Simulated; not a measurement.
The system is TiSi.

```
Ti Si
1.0
     3.79895    0.00000    0.00000
     0.00000    1.80670    2.13948
     0.00000   -1.80670    2.13948
Ti Si
1 1
Direct
  0.00000 0.04484 0.04484
  0.50000 0.55666 0.55666
```

The cell comes from a database or a generator and needn't be the stable form of this composition.

Base run:

```yaml
Program: an electronic-structure code
Functional: PBEsol
Potentials_or_basis: all-electron LAPW, scalar-relativistic
Cutoff: 237 eV (chosen from the basis error)
Basis_error_allowed: 0.001 eV/atom
k_mesh: 7 × 10 × 10
Occupations: fermi-dirac, width 0.05 eV
Spin: no spin polarisation
```

Its results: pressure -4.5 GPa; largest force 0.042 eV/Å.

The run is repeated on the same cell with these changes: functional from PBEsol to LDA. What comes out?

Pressure -8.0 GPa; largest force 0.033 eV/Å.

LDA binds more tightly than PBEsol, so the same cell stands under less pressure.

Wall-clock times with 2 atoms in the input: LDA band structure, 46 s; PBEsol band structure, 48 s. They ran on one thread of Arm Neoverse N1. The times give a sense of scale, and aren't a controlled comparison. The hosts were shared, so the times are rough. The program was a development build.
